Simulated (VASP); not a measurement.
The system is Ti2CS.

```
CELL_PARAMETERS angstrom
3.21000 0.00000 0.00000
-1.60500 2.77994 0.00000
0.00000 0.00000 11.20000
ATOMIC_POSITIONS crystal
Ti 0.33333 0.66667 0.09900
Ti 0.66667 0.33333 0.59900
Ti 0.33333 0.66667 0.40100
Ti 0.66667 0.33333 0.90100
C 0.00000 0.00000 0.00000
C 0.00000 0.00000 0.50000
S 0.66667 0.33333 0.25000
S 0.33333 0.66667 0.75000
```

| Quantity | Value |
| --- | --- |
| Program | VASP 6.6.1 |
| Task | relaxation of cell and atoms |
| Functional | PBEsol |
| Potentials or basis | VASP PAW PBE potentials, release 64 (Ti_sv, C, S) |
| Cutoff | 600 eV |
| k mesh | 15 × 15 × 4 |
| Occupations | methfessel-paxton, width 0.1 eV |
| Spin | no spin polarisation |

At the start: pressure -5.7 GPa; volume 12.49 Å³/atom.

**Question.** How do energy, volume and symmetry change on relaxing?

**Answer.** Over 7 steps the energy falls by 7.9 meV/atom and the volume is 12.10 Å³/atom (-3.1 %); space group P6_3/mmc (No. 194, to 0.05 Å).

Step by step:
```
step  energy change (eV)  largest force (eV/Å)  pressure (GPa)  volume (Å³)
   1              0.0000                0.0529           -5.74        99.94
   2              0.0135                0.3712            7.48        93.60
   3             -0.0584                0.1991            0.10        96.87
   4             -0.0584                0.2033            0.23        96.81
   5             -0.0628                0.0424            0.08        96.69
   6             -0.0629                0.0108            0.13        96.71
   7             -0.0629                0.0055           -0.09        96.82
```

Final structure:
```
Ti C S
1.0
     3.16693    0.00000    0.00000
    -1.58347    2.74264    0.00000
     0.00000    0.00000   11.14753
Ti C S
4 2 2
Direct
  0.33333 0.66667 0.09977
  0.66667 0.33333 0.59977
  0.33333 0.66667 0.40023
  0.66667 0.33333 0.90023
  0.00000 0.00000 0.00000
  0.00000 0.00000 0.50000
  0.66667 0.33333 0.25000
  0.33333 0.66667 0.75000
```

Caveat: the PAW data sets were made with another functional, which shifts forces and pressure a little.

The PBEsol cell relaxation behind this (8 atoms in its input) took 15 min of wall time on 2 MPI ranks of Intel Xeon Platinum 8559C (Emerald Rapids). The command was `mpirun -np 2 vasp_std > vasp.out`. The host was shared with other jobs.
